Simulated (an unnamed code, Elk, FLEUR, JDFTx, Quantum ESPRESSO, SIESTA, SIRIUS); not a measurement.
ZrC: programs and potentials compared

```
Zr C
1.0
     0.00000    2.36500    2.36500
     2.36500    0.00000    2.36500
     2.36500    2.36500    0.00000
Zr C
1 1
Direct
  0.50000 0.50000 0.50000
  0.00000 0.00000 0.00000
```

Alike in all runs: task equation of state; functional LDA; k mesh 10 × 10 × 10; occupations fermi-dirac, width 0.05 eV; no spin polarisation; no spin-orbit coupling. LDA stands for any of its common fits.

| program and potentials | plane-wave cutoff (eV) | notes | equilibrium volume (Å³/atom) | bulk modulus (GPa) |
| --- | --- | --- | --- | --- |
| SIRIUS, all-electron FP-LAPW, apw+lo standard | - | - | 12.50 | 247.0 |
| JDFTx, PseudoDojo-SR-LDA-0.4.1-standard with smoothed tails | 1116 | - | 12.52 | 246.7 |
| FLEUR, all-electron, FLAPW | - | - | 12.50 | 248.1 |
| SIESTA, files PseudoDojo sr-lda-0.4.1-standard, DZP (energy shift 0.003 Ry; two zetas on semicore shells) | - | atomic basis | 12.63 | 246.7 |
| Quantum ESPRESSO, PseudoDojo 0.4.1 SR LDA standard | 1116 | - | 12.52 | 246.7 |
| Elk, all-electron APW+lo, large basis | - | - | 12.50 | 247.1 |
| unnamed code, all-electron LAPW, scalar-relativistic | - | - | 12.50 | 246.9 |

The equilibrium volume spans 12.50 (FLEUR, all-electron, FLAPW) to 12.63 Å³/atom (SIESTA, files PseudoDojo sr-lda-0.4.1-standard, DZP (energy shift 0.003 Ry; two zetas on semicore shells)), with all-electron results at 12.50. The bulk modulus spans 246.7 (SIESTA, files PseudoDojo sr-lda-0.4.1-standard, DZP (energy shift 0.003 Ry; two zetas on semicore shells)) to 248.1 GPa (FLEUR, all-electron, FLAPW), with all-electron results at 246.9 to 248.1. Rows in atomic bases carry the error of their basis and grid, which can be large.

Differences between rows come from potentials, basis sets and numerical settings, since the functional is the same but for its coding. Runs on potential files found faulty are left out.

Wall-clock times with 2 atoms in the input, where recorded: LDA equation of state in the unnamed code, 75 s on one thread. The hosts were shared, and the unnamed code was a development build. The version of Quantum ESPRESSO was 7.5.
